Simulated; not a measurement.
**TiPd: course of a relaxation**

All numbers below come from an electronic-structure code, DFT PBE, scalar-relativistic, plane waves, PAW. Run with 420 eV cutoff, 14×14×14 k-mesh, Gaussian smearing of 0.10 eV, no spin polarisation.

What was changed: biaxial strain in the a-b plane, c and atoms relaxed: +4.5 %.

Input:

```yaml
crystal:
  lattice:
    - [3.3186765321, 0.0, 0.0]
    - [0.0, 3.3186765321, 0.0]
    - [0.0, 0.0, 3.0900213069]
  atoms:
    - { symbol: Ti, position: [0.5, 0.5, 0.5] }
    - { symbol: Pd, position: [0.0, 0.0, 0.0] }
basis:
  ecutwfc: 420
kpoints:
  mp_grid: { grid: [14, 14, 14] }
hamiltonian:
  xc: pbe
scf:
  occupations: { method: gaussian, width: 0.1 }
output:
  forces: true
  stress: true
  eigenvalues: true
relax:
  adjacent_minimum: "off"
  f_tol: 0.008
  max_steps: 40
  cell: { stress_tol: 0.015, fix: [a, b, gamma] }
```

F is the free energy. Steps run on the plane waves of an earlier cell, but the last one, and at times one on the way, on a freshly chosen basis, so a repeated geometry can differ a little in energy. The held parts of the cell keep their stress, so P needn't end at zero.

Steps:

```csv
step,F − F(1) (eV),largest force component (eV/Å),V (Å³/atom),P (GPa)
1,0.0000,0.000,17.016,-8.19
2,-0.0739,0.000,16.187,-2.17
3,-0.0788,0.000,15.500,4.44
4,-0.0849,0.000,15.773,1.62
5,-0.0849,0.000,15.789,1.46
6,-0.0841,0.000,15.789,1.48
7,-0.0841,0.000,15.791,1.46
8,-0.0841,0.000,15.791,1.46
```

Relaxed structure:

```xyz
2
Lattice="3.3187 0.0000 0.0000 0.0000 3.3187 0.0000 0.0000 0.0000 2.8676" Properties=species:S:1:pos:R:3 pbc="T T T"
Ti    1.6593    1.6593    1.4338
Pd    0.0000    0.0000    0.0000
```

It takes space group P4/mmm (No. 123, tetragonal). The conventional cell has a = 3.319 Å, b = 3.319 Å, c = 2.868 Å, α = 90.00°, β = 90.00°, γ = 90.00°. Around Ti (site symmetry 4/mmm) lie 8 Pd at 2.75 Å and 2 Ti at 2.87 Å. Around Pd (site symmetry 4/mmm) lie 8 Ti at 2.75 Å and 2 Pd at 2.87 Å.

The run converged. The run took about 70 core-seconds.